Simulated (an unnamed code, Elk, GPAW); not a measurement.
# Fitting the PBEsol energy curve of CuAl

Space group Pm-3m (No. 221). a = 2.998 Å, b = 2.998 Å, c = 2.998 Å, α = 90.00°, β = 90.00°, γ = 90.00°
| atom | site | symmetry | x | y | z |
| --- | --- | --- | --- | --- | --- |
| Cu | 1b | m-3m | 0.5000 | 0.5000 | 0.5000 |
| Al | 1a | m-3m | 0.0000 | 0.0000 | 0.0000 |

The cell comes from a database or a generator and needn't be the stable form of this composition.

The cell was scaled at fixed shape and fractions and run with the unnamed code, all-electron LAPW, scalar-relativistic; PBEsol, k mesh 9 × 9 × 9 on the cell of 2 atoms, fermi-dirac occupations of 0.05 eV, no spin polarisation, no spin-orbit coupling. Energies are those that the program minimises, any entropy of the smearing included. For a metal such a mesh isn't converged to the digits shown.

```tsv
V (Å³/atom)	energy over the lowest row (meV/atom)
12.6584	2.32
12.9277	0.00
13.1971	2.12
13.4664	8.18
13.7357	17.73
14.0051	?
14.2744	45.75
```

**Question.** Fit the third-order Birch-Murnaghan form, give V0, B0 and B′, and predict the energy left open.

**Answer.** With y = (V0/V)^(2/3), E = E0 + (9 V0 B0/16) [(y - 1)³ B′ + (y - 1)² (6 - 4y)]. Least squares through the rows shown give V0 = 12.9284 Å³/atom, E0 = 0.00 meV, B0 = 126.7 GPa (1 eV/Å³ = 160.218 GPa) and B′ = 4.81, with a largest miss of 0.01 meV. At V = 14.0051 the form with these constants gives 30.37 meV; the run gave 30.38 meV an atom. Other set-ups at this level, from all their volumes (Å³/atom, GPa): Elk, all-electron APW+lo, large basis: V0 12.931, B0 126.6; GPAW, PAW data sets generated for this functional: V0 13.037, B0 124.6.

Wall-clock times with 2 atoms in the input: PBEsol equation of state in the unnamed code, 42 s on one thread of Arm Neoverse V2. The hosts were shared with other jobs. The unnamed code was a development build.
